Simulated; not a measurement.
**KSe under changes of volume**

One of the cells (38.365 Å³/atom); the others are scaled copies at fixed shape and fractional positions:

```
Se K
1.0
     0.00000    3.37271    3.37271
     3.37271    0.00000    3.37271
     3.37271    3.37271    0.00000
Se K
1 1
Direct
  0.50000 0.50000 0.50000
  0.00000 0.00000 0.00000
```

The cell comes from a database or a generator and needn't be the stable form of this composition.

```yaml
Program: an electronic-structure code
Functional: PBE
Potentials_or_basis: built-in PAW
Cutoff: "420 eV (not typed: the program's choice for these potentials)"
k_mesh: 7 × 7 × 7
Occupations: fermi-dirac, width 0.05 eV
Spin: no spin polarisation
```

| volume (Å³/atom) | energy over the lowest point (meV/atom) | pressure (GPa) |
| --- | --- | --- |
| 36.063 | 3.16 | 0.7 |
| 36.831 | 0.84 | 0.4 |
| 37.598 | 0.00 | 0.1 |
| 38.365 | 0.48 | -0.2 |
| 39.133 | 2.13 | -0.4 |
| 39.900 | ? | ? |
| 40.667 | 8.48 | -0.8 |

**Question.** What does the run at 39.900 Å³/atom give?

**Answer.** Energy over the lowest point 4.84 meV/atom; pressure -0.6 GPa.

Worked out: A Birch-Murnaghan fit of order 3 (a polynomial in V^(-2/3)) to the other rows has its minimum at 37.69 Å³/atom with B0 = V·E''(V) = 13.3 GPa and B' = 4.5. It gives 4.84 meV/atom at 39.900 Å³/atom, against the run's 4.84, and -dE/dV = -0.7 GPa, against -0.6.

Energies are extrapolated to zero smearing.

Run times: 7 timed runs behind this (PBE single point; inputs of 2 atoms) took 1.2 to 1.7 s of wall time each (median 1.2 s), on 2 threads of Arm Neoverse V1. Launch command: `dft run input.yaml --threads 2 --pin off --max-ram 5120MiB --backend cpu --events-out ev --progress --plain --runs-dir out`. The hosts were shared with other jobs. The program was a development build.
